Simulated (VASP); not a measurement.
Crystal: TeO2.

```xyz
12
Lattice="4.7960 0.0000 0.0000 0.0000 4.7960 0.0000 0.0000 0.0000 7.6260" Properties=species:S:1:pos:R:3 pbc="T T T"
Te    0.0959    0.0959    0.0000
Te    2.3021    2.4939    1.9065
Te    4.7001    4.7001    3.8130
Te    2.4939    2.3021    5.7195
O     0.6810    1.2853    1.3879
O     1.1127    3.0790    3.2944
O     4.1150    3.5107    5.2009
O     3.6833    1.7170    7.1074
O     3.0790    1.1127    4.3316
O     3.5107    4.1150    2.4251
O     1.7170    3.6833    0.5186
O     1.2853    0.6810    6.2381
```

| Item | Value |
| --- | --- |
| Program | VASP 6.6.1 |
| Task | relaxation of cell and atoms |
| Functional | LDA |
| Potentials or basis | VASP PAW LDA potentials, release 64 (Te, O) |
| Cutoff | 600 eV |
| k mesh | 6 × 6 × 4 |
| Occupations | fermi-dirac, width 0.05 eV |
| Spin | no spin polarisation |

At the start: pressure -4.2 GPa; volume 14.62 Å³/atom.

Task: Where does the relaxation end?

Result: Over 21 steps the energy falls by 27.6 meV/atom and the volume is 13.69 Å³/atom (-6.4 %); space group P4_12_12 (No. 92, to 0.05 Å).

The path:
```tsv
step	energy change (eV)	largest force (eV/Å)	pressure (GPa)	volume (Å³)
1	0.0000	0.8073	-4.22	175.41
2	0.2014	2.1477	10.03	165.82
3	-0.1110	0.4640	0.58	171.64
4	-0.1810	0.3100	-0.07	171.50
5	-0.2303	0.2313	-1.23	171.24
6	-0.2693	0.2547	-0.26	167.89
7	-0.2772	0.2812	0.63	165.38
8	-0.2940	0.2599	-1.20	164.92
9	-0.2945	0.2385	-0.95	164.99
10	-0.3103	0.1481	-0.10	163.64
11	-0.3127	0.1134	0.46	162.84
12	-0.3179	0.0992	0.21	163.02
13	-0.3234	0.1533	-0.43	163.43
14	-0.3267	0.0734	0.48	162.92
15	-0.3268	0.0673	0.40	162.98
16	-0.3288	0.0302	0.17	163.32
17	-0.3290	0.0383	0.08	163.46
18	-0.3299	0.0272	0.04	163.67
19	-0.3309	0.0230	-0.01	164.07
20	-0.3310	0.0279	-0.03	164.25
21	-0.3312	0.0109	-0.06	164.25
```

Final structure:
```cif
data_structure
_symmetry_space_group_name_H-M 'P 1'
_symmetry_Int_Tables_number 1
_cell_length_a 4.7254
_cell_length_b 4.7254
_cell_length_c 7.3559
_cell_angle_alpha 90.000
_cell_angle_beta 90.000
_cell_angle_gamma 90.000
_cell_volume 164.25
loop_
_atom_site_label
_atom_site_type_symbol
_atom_site_fract_x
_atom_site_fract_y
_atom_site_fract_z
_atom_site_occupancy
Te1 Te 0.01006 0.01006 0.00000 1
Te2 Te 0.48994 0.51006 0.25000 1
Te3 Te 0.98994 0.98994 0.50000 1
Te4 Te 0.51006 0.48994 0.75000 1
O1 O 0.13952 0.24757 0.19387 1
O2 O 0.25243 0.63952 0.44387 1
O3 O 0.86048 0.75243 0.69387 1
O4 O 0.74757 0.36048 0.94387 1
O5 O 0.63952 0.25243 0.55613 1
O6 O 0.75243 0.86048 0.30613 1
O7 O 0.36048 0.74757 0.05613 1
O8 O 0.24757 0.13952 0.80613 1
```

Time and hardware: the LDA cell relaxation behind this (12 atoms in its input) took 7.5 min on 8 MPI ranks of AMD EPYC 9R45 (Zen 5). Command: `mpirun -np 8 vasp_std > vasp.out`. The host was shared, so the time is rough.
